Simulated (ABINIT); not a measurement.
The system is KPdN.

```
Pd K N
1.0
     3.76301    0.00000    0.00000
     0.00000    9.09220    0.00000
    -0.00674    0.00000    3.77543
Pd K N
2 2 2
Direct
  0.50000 0.50000 0.50000
  0.50000 0.00000 0.50000
  0.00000 0.74977 0.00000
  0.00000 0.25023 0.00000
  0.00000 0.50000 0.50000
  0.50000 0.00000 0.00000
```

The cell comes from a database or a generator and needn't be the stable form of this composition.

- Program: ABINIT 10.8.3 (patched build)
- Task: single point
- Functional: PBE
- Potentials or basis: JTH PAW PBE v2.0
- Cutoff: 707 eV
- k mesh: 7 × 3 × 7
- Occupations: fermi-dirac, width 0.05 eV
- Spin: no spin polarisation

On this cell: pressure -1.3 GPa; largest force 0.006 eV/Å; band gap on the k mesh none (metal or under the smearing width).

The same run follows on a disturbed copy (atoms moved at random, drawn with an rms of 0.05 Å):

```
CELL_PARAMETERS angstrom
3.76301 0.00000 0.00000
0.00000 9.09220 0.00000
-0.00674 0.00000 3.77543
ATOMIC_POSITIONS crystal
Pd 0.49765 0.50089 0.49922
Pd 0.49895 0.99842 0.50758
K 0.00132 0.74698 0.99848
K 0.00680 0.25073 0.00298
N 0.99332 0.50374 0.49349
N 0.50682 0.00251 0.98564
```

Question: What does the disturbed cell give?

Answer: The energy (extrapolated to zero smearing) moves by +18.9 meV/atom; pressure -0.8 GPa; largest force 2.422 eV/Å; band gap on the k mesh none (metal or under the smearing width).

Forces in eV/Å, atoms in the order of the input:
```
Pd  -0.445  0.107 -0.160
Pd   0.237  0.205 -2.402
K   -0.005  0.080  0.007
K   -0.031 -0.003 -0.010
N    0.471 -0.179  0.189
N   -0.226 -0.210  2.375
```

Stress tensor (GPa, compression positive):
```
-1.52 -0.02  0.10
-0.02  0.00  0.13
 0.10  0.13 -0.93
```

Caveats: the atomic spheres overlap.

Of two timed runs behind this (PBE single point; inputs of 6 atoms), the shorter took 17 min of wall time and the longer 27 min, on one thread of Arm Neoverse V2. Launch command: `abinit run.abi > log 2>&1`. The hosts were shared, so the times are rough.
